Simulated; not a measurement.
## What a change of settings does to a run on RbBr

The cell is COD entry 1010048, as deposited and not checked against the literature; nothing was relaxed. It is an old determination, and later ones may differ.

First run: DFT, PBE, all-electron LAPW, scalar-relativistic.

Command: `dft run input.yaml --threads 1 --pin off --max-ram 2048MiB --backend cpu --events-out ev --progress --plain --runs-dir out` The run took 4.4 s on 1 thread of Arm Neoverse V1, on a shared host, peak memory 0.24 GiB.

```yaml
crystal:
  lattice:
    - [0.0, 3.4275, 3.4275]
    - [3.4275, 0.0, 3.4275]
    - [3.4275, 3.4275, 0.0]
  atoms:
    - { symbol: Rb, position: [0.0, 0.0, 0.0] }
    - { symbol: Br, position: [0.5, 0.5, 0.5] }
kpoints:
  mp_grid: { grid: [7, 7, 7] }
scf:
  occupations: { method: fermi_dirac, width: 0.03 }
hamiltonian:
  xc: pbe
  pseudopotentials:
    kind: all_electron
    lapw: { basis_error: 0.001 }
    nuclear_model: point
output:
  forces: true
  stress: true
  eigenvalues: true
```

Result: converged; pressure 0.99 GPa; gap on the k mesh 4.36 eV (the mesh can miss the band edges); 7 SCF iterations.

The input is then changed:

```diff
@@ -10,5 +10,5 @@
   mp_grid: { grid: [7, 7, 7] }
 scf:
-  occupations: { method: fermi_dirac, width: 0.03 }
+  occupations: { method: fermi_dirac, width: 0.2 }
 hamiltonian:
   xc: pbe
```

Question: Predict the outcome of the changed run.

Answer: It converged; energy at zero smearing 0.0 meV/atom from the first run; pressure 0.99 GPa; gap on the k mesh 4.36 eV (the mesh can miss the band edges); 7 SCF iterations.

The results part of its log:

```
SCF 1 converged in 7 iterations: F = -152052.605581 eV  dr2 = 1.79e-9
SCF converged after 7 iterations
Free energy (F): -152052.605581 eV
Harris-Foulkes:  -152052.605581 eV  (|F-HF|=1.68e-8)
Internal energy: -152052.605569 eV  (E = F + TS)
E sigma→0 (E₀):  -152052.605575 eV
Entropy (-TS):   -0.000012 eV (-0.006 meV/atom)
Fermi energy:    5.323655 eV
--- Per-component energies (eV) ---
  E_band       = -3834.415664
  E_kinetic    = 156120.411575
  E_xc         = -5257.539864
  E_electrostatic = -302915.477280  (all electrons and nuclei)
  E_smearing   = -0.000012  (= −TS)
  E_closure    = 0.000000  (closes the sum)
  E_atoms      = -152046.543015  (free atoms, spherical and without spin; not in F)
  Σ components = -152052.605581   (vs F -152052.605581, Δ=0.00e0)
  Basis errors (estimates in eV, not in F): energy 4.1e-4 per atom: plane waves 3.7e-4 (2.0e-4 summed), levels above the bands 3.5e-18, relativity 1.1e-8, radial functions 4.1e-5, core shells 1.3e-6; eigenvalues (radial functions only) 1.1e-5; not estimated: angular momenta, meshes, grids; target (lapw.basis_error) 1.0e-3; muffin-tin radii Br 1.696 Å, Rb 1.731 Å
--- Forces (eV/Å), atoms counted from 1 ---
  atom   1  Rb    -0.00000000     0.00000000     0.00000000
  atom   2  Br     0.00000000    -0.00000000    -0.00000000
  max |Σ_I F_I| component: 1.15e-31 eV/Å
--- Stress (GPa, compression-positive) ---
        0.991411       0.000000       0.000000
        0.000000       0.991411       0.000000
        0.000000       0.000000       0.991411
  P = ⅓ Tr σ = 0.9914 GPa (9.914 kbar)
--- Band table (eV; the first three rows and the last of 20) ---
  k-point 0: bands = ["-214.5427", "-214.5427", "-214.5427", "-162.0799", "-162.0799", "-162.0799", "-93.7081", "-93.7081", "-93.7081", "-93.7074", "-93.7074", "-55.3770", "-55.3770", "-55.3760", "-55.3760", "-55.3760", "-21.7390", "-9.5046", "-5.8120", "-5.8120", "-5.8120", "2.6778", "2.6778", "2.6778", "7.0415", "9.9619", "9.9619", "9.9619", "10.8507", "10.8507"]
  k-point 1: bands = ["-214.5427", "-214.5427", "-214.5427", "-162.0799", "-162.0799", "-162.0799", "-93.7081", "-93.7081", "-93.7081", "-93.7074", "-93.7074", "-55.3770", "-55.3770", "-55.3760", "-55.3760", "-55.3760", "-21.7372", "-9.5127", "-5.8134", "-5.8134", "-5.8030", "2.4444", "2.6065", "2.6065", "7.5252", "9.8475", "10.2036", "10.2036", "11.1520", "11.1520"]
  k-point 2: bands = ["-214.5427", "-214.5427", "-214.5427", "-162.0799", "-162.0799", "-162.0799", "-93.7081", "-93.7081", "-93.7081", "-93.7074", "-93.7074", "-55.3770", "-55.3770", "-55.3760", "-55.3760", "-55.3760", "-21.7332", "-9.5308", "-5.8166", "-5.8166", "-5.7829", "2.0156", "2.4547", "2.4547", "8.5881", "9.8739", "10.8911", "10.8911", "11.9519", "11.9519"]
  k-point 19: bands = ["-214.5427", "-214.5427", "-214.5427", "-162.0799", "-162.0799", "-162.0799", "-93.7081", "-93.7081", "-93.7081", "-93.7074", "-93.7074", "-55.3770", "-55.3770", "-55.3760", "-55.3760", "-55.3760", "-21.7270", "-9.4839", "-5.9464", "-5.9066", "-5.7993", "2.1416", "2.3077", "2.3660", "9.4650", "10.1556", "11.0111", "11.3589", "13.0721", "13.2519"]
```
